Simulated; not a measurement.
**TeH2O4: a single-point run**

The task is a single point on TeH2O4 that gives the gradients at the nuclei.

Program: an electronic-structure code. Level of theory: DFT, PBE, plane-wave PAW, default files, scalar-relativistic. These are calculated values, not measurements.

**1. The starting structure**

The structure is monoclinic, space group Pc (No. 7). Conventional cell: a = 5.949 Å, b = 4.970 Å, c = 5.266 Å, α = 90.00°, β = 112.28°, γ = 90.00°. Te (site symmetry 1) is surrounded by 6 O at 1.95 to 1.96 Å. Around H (site symmetry 1) lie 1 O at 0.99 Å. Around O (site symmetry 1) lie 1 H at 0.99 Å. O (site symmetry 1) has 2 Te at 1.95 to 1.96 Å as nearest neighbours.

Structure file:

```xyz
14
Lattice="5.9490 0.0000 0.0000 0.0000 4.9704 0.0000 -1.9962 0.0000 4.8726" Properties=species:S:1:pos:R:3 pbc="T T T"
Te   -0.9362    1.2453    2.3140
Te   -1.9343    3.7251    4.7503
H     2.7054    0.3645    2.4115
H     1.7702    2.5571    1.2087
H     0.7721    2.4133    3.6450
H     1.7073    4.6059    4.8478
O     3.3039    0.5904    1.6538
O     1.8288    3.0624    0.3588
O     0.8307    1.9080    2.7951
O     2.3058    4.3800    4.0901
O     0.0162    4.6607    1.5868
O     5.0820    2.1474    0.5903
O     4.0838    2.8230    3.0266
O    -0.9820    0.3097    4.0231
```

**2. Input and run**

File input.yaml:

```yaml
crystal:
  lattice:
    - [5.9490084028, 0.0, 0.0]
    - [0.0, 4.970406, 0.0]
    - [-1.9962405875, 0.0, 4.8725934735]
  atoms:
    - { symbol: Te, position: [0.001994, 0.250541, 0.474906] }
    - { symbol: Te, position: [0.001994, 0.749459, 0.974906] }
    - { symbol: H, position: [0.620841, 0.073339, 0.494919] }
    - { symbol: H, position: [0.380809, 0.514465, 0.248069] }
    - { symbol: H, position: [0.380809, 0.485535, 0.748069] }
    - { symbol: H, position: [0.620841, 0.926661, 0.994919] }
    - { symbol: O, position: [0.66926, 0.118781, 0.339402] }
    - { symbol: O, position: [0.332124, 0.616122, 0.073642] }
    - { symbol: O, position: [0.332124, 0.383878, 0.573642] }
    - { symbol: O, position: [0.66926, 0.881219, 0.839402] }
    - { symbol: O, position: [0.111992, 0.937691, 0.325656] }
    - { symbol: O, position: [0.894906, 0.432038, 0.121146] }
    - { symbol: O, position: [0.894906, 0.567962, 0.621146] }
    - { symbol: O, position: [0.111992, 0.062309, 0.825656] }
kpoints:
  mp_grid: { grid: [4, 5, 5] }
scf:
  occupations: { method: fermi_dirac, width: 0.02 }
  max_iter: 75
hamiltonian:
  xc: pbe
  pseudopotentials: { kind: paw }
output:
  forces: true
  stress: true
  populations: true
  efg:
    quadrupole_moments_barn: { H: 0.00285783, O: -0.02558 }
    contact_densities: true
basis:
  ecutwfc: 30
```

Started as:

```bash
> dft run input.yaml --threads 1 --pin off --max-ram 2560MiB --backend cpu --events-out ev --progress --plain --runs-dir out
```

**Question.** How will this run end, and is anything wrong with its input?

The program finished normally, with warnings (cutoff below recommended, gradients without spin orbit). It gives a pressure of -1097 GPa and a largest force of 191.4 eV/Å, which is large.

In the input, basis.ecutwfc is 30. The cutoff lies far under what these potentials need. The potentials' recommended cutoff is 420 eV.

Run again and compare: delete basis.ecutwfc (the default then holds).

Timing: of two timed runs behind this (inputs of 14 atoms), the shorter needed 2.6 s of wall time and the longer 17 s, on one thread of AMD EPYC 9R45 (Zen 5). The hosts were shared, and the program was a development build.
